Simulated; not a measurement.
Write the native input for the program that does the following.

| Property | Result |
| --- | --- |
| Task | single point |
| Functional | PBE |
| Potentials or basis | built-in PAW |
| Cutoff | 420 eV (not typed: the program's choice for these potentials) |
| k mesh | 7 × 7 × 7 |
| Occupations | fermi-dirac, width 0.05 eV |
| Spin | collinear spin, ferromagnetic start |
| Starting moments | [3.0, 3.0, 3.0, 0.0, 0.0] μB |

Crystal: AlFe3C.

```
Fe Al C
1.0
     3.78978    0.00000    0.00000
     0.00000    3.78978    0.00000
     0.00000    0.00000    3.78978
Fe Al C
3 1 1
Direct
  0.50000 0.00000 0.50000
  0.50000 0.50000 0.00000
  0.00000 0.50000 0.50000
  0.00000 0.00000 0.00000
  0.50000 0.50000 0.50000
```

The cell comes from a database or a generator and needn't be the stable form of this composition.

The input as run:

input.yaml

```yaml
crystal:
  lattice:
    - [3.78977536, 0.0, 0.0]
    - [0.0, 3.78977536, 0.0]
    - [0.0, 0.0, 3.78977536]
  atoms:
    - { symbol: Fe, position: [0.5, 0.0, 0.5], spin: 3.0 }
    - { symbol: Fe, position: [0.5, 0.5, 0.0], spin: 3.0 }
    - { symbol: Fe, position: [0.0, 0.5, 0.5], spin: 3.0 }
    - { symbol: Al, position: [0.0, 0.0, 0.0] }
    - { symbol: C, position: [0.5, 0.5, 0.5] }
hamiltonian:
  xc: pbe
  pseudopotentials: { kind: paw }
magnetization:
  spin_polarized: true
kpoints:
  mp_grid: { grid: [7, 7, 7] }
scf:
  occupations: { method: fermi_dirac, width: 0.05 }
output:
  forces: true
  stress: true
  eigenvalues: true
```

Potentials or basis: built-in PAW.

The run is started by

```bash
$ dft run input.yaml --threads 2 --pin off --max-ram 5120MiB --backend cpu --events-out ev --progress --plain --runs-dir out
```

It gave:

```
Pressure               : -6.9 GPa
Band gap on the k mesh : none (metal or under the smearing width)
Net moment             : 3.18 μB per cell
Absolute moment        : 3.84 μB per cell
Site moments           : Fe +1.07; Al -0.09; C -0.10 μB
```

It took 5.6 s on 2 threads of Arm Neoverse V1, on a shared host, peak memory 0.4 GiB.
